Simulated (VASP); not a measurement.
Mo3C2, 5 atoms in the cell. The typed cell holds 5 atoms: a = 3.044 Å, b = 3.044 Å, c = 7.358 Å, α = 90.00°, β = 90.00°, γ = 120.00°. The cell comes from a database or a generator and needn't be the stable form of this composition. The cell isn't the ideal one: atoms moved at random, drawn with an rms of 0.05 Å.

```yaml
Program: VASP 6.6.1
Task: single point
Functional: PBE
Potentials_or_basis: VASP PAW PBE potentials, release 64 (Mo_sv, C)
Cutoff: 520 eV
k_mesh: 10 × 10 × 4
Occupations: fermi-dirac, width 0.05 eV
Spin: no spin polarisation
Further_INCAR_settings: ALGO = Normal; EDIFF = 1e-07; NBANDS = 33
```

Potentials or basis: VASP PAW PBE potentials, release 64 (Mo_sv, C).

The run is started by

```sh
$ cat potpaw_PBE.64/Mo_sv/POTCAR potpaw_PBE.64/C/POTCAR > POTCAR
$ mpirun -np 1 vasp_std > vasp.out
```

Hardware: 1 thread of Intel(R) Xeon(R) Platinum 8488C (Sapphire Rapids), with other jobs on the host.

**Question.** How long does it take, and how much memory?

**Answer.** It took 4.8 min on 1 thread of Intel(R) Xeon(R) Platinum 8488C (Sapphire Rapids), on a shared host, peak memory 0.39 GiB. Counts: scf iterations 17, k points 204.
